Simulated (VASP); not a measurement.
# GaS: restarted molecular dynamics, 2 variants

GaS, P6_3/mmc (no. 194), 8 atoms in the cell. PBE, molecular dynamics; PAW potentials Ga, S (PBE set).

| Restart from | Temperature at the end (K) | The same without a restart (K) | Potential energy at the end (eV/atom) | The same without a restart (eV/atom) | Electronic steps in the first step after the restart | Time (s) |
|---|---|---|---|---|---|---|
| CONTCAR with velocities, WAVECAR read | 493.0 | 493.0 | -3.98181 | -3.98181 | 4 | 124 |
| CONTCAR with velocities, no WAVECAR | 493.0 | 493.0 | -3.98181 | -3.98181 | 15 | 128 |

Limits: 120 fs of 8 atoms are too short for converged averages; the cell is only 3.1 Å across, so each atom moves in step with near copies of itself.

## Input of the first row

INCAR.step1:
```
SYSTEM = GaS
GGA = PE
PREC = Normal
ENCUT = 260
EDIFF = 1E-6
NELMIN = 4
NELM = 60
ALGO = Normal
LREAL = Auto
LASPH = .TRUE.
ISMEAR = 0
SIGMA = 0.05
ISYM = 0
LWAVE = .TRUE.
LCHARG = .FALSE.
IBRION = 0
NSW = 30
POTIM = 2.0
TEBEG = 600
ISIF = 2
RANDOM_SEED = 155800 0 0
MDALGO = 4
NHC_NCHAINS = 3
NHC_PERIOD = 30
KPAR = 2
```

INCAR.step2, as INCAR.step1 but for:
```
- LWAVE = .TRUE.
+ LWAVE = .FALSE.
```

KPOINTS:
```
k-points
0
Gamma
  3 3 1
```

POSCAR.step1:
```
GaS
1.0
    3.5850000000      0.0000000000      0.0000000000
   -1.7925000000      3.1047010726      0.0000000000
    0.0000000000      0.0000000000     15.5000000000
Ga S
4 4
Direct
    0.6666666667      0.3333333333      0.8300000000
    0.3333333333      0.6666666667      0.3300000000
    0.6666666667      0.3333333333      0.6700000000
    0.3333333333      0.6666666667      0.1700000000
    0.6666666667      0.3333333333      0.4000000000
    0.3333333333      0.6666666667      0.9000000000
    0.6666666667      0.3333333333      0.1000000000
    0.3333333333      0.6666666667      0.6000000000
```

Commands (each step's output is kept before the next begins):
```
cat potpaw_PBE.64/Ga/POTCAR potpaw_PBE.64/S/POTCAR > POTCAR
cp INCAR.step1 INCAR
cp POSCAR.step1 POSCAR
mpirun -np 2 vasp_std > vasp.out
cp CONTCAR POSCAR
cp INCAR.step2 INCAR
mpirun -np 2 vasp_std > vasp.out
```

Changes of the last row against the first:
```
(step 1)
- LWAVE = True
+ LWAVE = False
```

VASP 6.6.1 took 124 s on 2 cores (AMD EPYC 7R13 (Zen 3)), a shared host.
